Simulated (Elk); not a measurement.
**MgTl (Pm-3m): loss function against momentum transfer**

```yaml
crystal:
  lattice:
    - [3.62800, 0.00000, 0.00000]
    - [0.00000, 3.62800, 0.00000]
    - [0.00000, 0.00000, 3.62800]
  atoms:
    - { symbol: Mg, position: [0.00000, 0.00000, 0.00000] }
    - { symbol: Tl, position: [0.50000, 0.50000, 0.50000] }
```

Conventional cell: a = 3.628 Å, b = 3.628 Å, c = 3.628 Å, α = 90.00°, β = 90.00°, γ = 90.00°. Around Mg (atom 1) lie 8 Tl at 3.14 Å. Tl (atom 2) has 8 Mg at 3.14 Å as nearest neighbours.

Computed, not measured; unless marked otherwise by PBEsol, all-electron APW+lo in Elk 11.2.3 with local patches, scalar-relativistic. k mesh 6×6×6, line width of 0.190 eV, RKmax 7.5. Cell and positions are as listed in the database, not relaxed.

Random-phase approximation with local fields up to 1.8 bohr⁻¹ and an energy cutoff (emaxrf) of 41 eV, q along [100], window to 30 eV, curves smoothed by a further Gaussian of 0.3 eV.

Where does the highest loss peak inside the window lie at each momentum transfer?

```tsv
q (Å⁻¹)	peak (eV)	height
0.289	10.63	4.48
0.577	11.19	2.71
0.866	13.72	1.83
```

The highest peak can change from one feature to another as q grows.

Tabulate −Im 1/ε(q, E).

```csv
E (eV),q = 0.29,q = 0.58,q = 0.87
0.8,0.017,0.023,0.030
1.4,0.042,0.052,0.053
2.0,0.038,0.089,0.057
2.6,0.022,0.087,0.135
3.2,0.025,0.026,0.129
3.8,0.026,0.027,0.090
4.4,0.035,0.049,0.065
5.0,0.055,0.112,0.075
5.6,0.077,0.130,0.138
6.2,0.079,0.149,0.196
6.8,0.114,0.260,0.121
7.4,0.194,0.225,0.183
8.0,0.332,0.177,0.283
8.6,0.468,0.149,0.348
9.2,0.570,0.200,0.507
9.8,1.498,0.438,0.544
10.4,4.011,1.080,0.379
11.0,3.405,2.548,0.444
11.6,1.317,2.167,0.584
12.2,0.983,1.682,0.600
12.8,1.171,1.628,0.717
13.4,1.111,1.465,1.595
14.0,0.936,1.198,1.706
14.6,0.881,1.012,1.561
15.2,0.754,0.900,1.510
15.8,0.706,0.892,1.124
16.4,0.588,0.721,0.970
17.0,0.590,0.693,0.880
17.6,0.537,0.616,0.847
18.2,0.487,0.534,0.781
18.8,0.365,0.389,0.509
19.4,0.419,0.409,0.452
20.0,0.452,0.432,0.484
20.6,0.434,0.404,0.412
21.2,0.427,0.391,0.408
21.8,0.308,0.306,0.316
22.4,0.227,0.240,0.252
23.0,0.217,0.211,0.228
23.6,0.282,0.261,0.268
24.2,0.297,0.285,0.283
24.8,0.284,0.281,0.266
25.4,0.262,0.251,0.238
26.0,0.287,0.274,0.258
26.6,0.275,0.278,0.264
27.2,0.281,0.279,0.271
27.8,0.261,0.263,0.259
28.4,0.214,0.211,0.205
29.0,0.217,0.209,0.197
29.6,0.168,0.163,0.149
```

Known limits: coarse k mesh; no spin-orbit coupling on heavy atoms; this read-out of Elk was held against a second program or published values on a few crystals only; spectra summed at the mesh points alone; local fields cut at few waves; the k mesh is coarse, so small wiggles aren't features, and a higher peak can lie above the window.

Cost: 3 timed runs behind this (inputs of 2 atoms) needed 75 s of wall time each, on one thread of Arm Neoverse V1. Launch command: `OMP_NUM_THREADS=1 elk`. The hosts were shared with other jobs.
